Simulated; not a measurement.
# C: equation of state

One table from this session's results is given with a row withheld; the runs are named, their logs left out.

Program: an electronic-structure code. Level of theory: DFT PBE, scalar-relativistic. These are calculated values, not measurements.

### The starting structure

It takes space group Fd-3m (No. 227, cubic). The conventional cell has a = 3.567 Å, b = 3.567 Å, c = 3.567 Å, α = 90.00°, β = 90.00°, γ = 90.00°. C (site symmetry -43m) is surrounded by 4 C at 1.54 Å.

Coordinates:

```
C
1.0
     0.00000    1.78340    1.78340
     1.78340    0.00000    1.78340
     1.78340    1.78340    0.00000
C
2
Direct
  0.50000 0.50000 0.50000
  0.75000 0.75000 0.75000
```

Structure: COD 9008564, as refined from experiment and not relaxed.

Atoms are numbered in the order of the input: C1, C2.

Set-up of the first run:

Contents of input.yaml:

```yaml
crystal:
  lattice:
    - [0.0, 1.7473035621, 1.7473035621]
    - [1.7473035621, 0.0, 1.7473035621]
    - [1.7473035621, 1.7473035621, 0.0]
  atoms:
    - { symbol: C, position: [0.5, 0.5, 0.5] }
    - { symbol: C, position: [0.75, 0.75, 0.75] }
kpoints:
  mp_grid: { grid: [16, 16, 16] }
scf:
  occupations: { method: fermi_dirac, width: 0.03 }
hamiltonian:
  xc: pbe
  pseudopotentials: { kind: all_electron, lapw: { basis_error: 0.00025 } }
output:
  forces: true
  stress: true
  eigenvalues: true
```

Steps of the session up to this table: Volume × 0.9405, LAPW; Volume × 0.9405, PAW; Volume × 0.9405, crystal datasets; Volume × 0.97, LAPW; Volume × 0.97, PAW; Volume × 1.03, LAPW; Volume × 1.03, PAW; Volume × 1.06, LAPW; Volume × 1.06, PAW; Volume × 1.06, crystal datasets.

One table of the session follows, with a row left open; its other results are not shown here.

| method | volume (Å³/atom) | gap on the k mesh (eV) |
| --- | --- | --- |
| LAPW | 5.335 | 4.28 |
| LAPW | 5.502 | 4.21 |
| LAPW | 5.672 | 4.14 |
| LAPW | 5.842 | 4.08 |
| LAPW | 6.012 | 4.01 |
| PAW | 5.335 | 4.28 |
| PAW | 5.502 | 4.21 |
| PAW | 5.672 | 4.14 |
| PAW | 5.842 | 4.08 |
| PAW | 6.012 | ? |
| crystal datasets | 5.335 | 4.28 |
| crystal datasets | 5.672 | 4.14 |
| crystal datasets | 6.012 | 4.01 |

Q: Estimate the row for PAW, 6.012 from the others.

As computed: gap on the k mesh (eV): 4.02. In the column «gap on the k mesh (eV)» it lies between crystal datasets, 6.012 (4.01) and LAPW, 5.842 (4.08).

To keep in mind: A measured bulk modulus of C is 442 GPa (quoted in “Equation of state of cubic boron nitride at high pressures and temperatures”, 2007, arxiv:cond-mat/0702656); the calculated 433 GPa misses it by -1.9 %. 3 values of this kind are on record (442 to 444.8 GPa); this one was drawn at random among those near their median, those with a stated uncertainty first. Warnings in the runs' records: crystal datasets made.

**Measured values.**

“Equation of state of cubic boron nitride at high pressures and temperatures”, 2007, arxiv:cond-mat/0702656 quotes, for a bulk crystal of C: bulk modulus 442 ± 5 GPa.

Cost: 13 timed runs behind this (inputs of 2 atoms) needed 1.2 to 18 s of wall time each (median 5.8 s), on one thread (processor not recorded). The program was a development build.
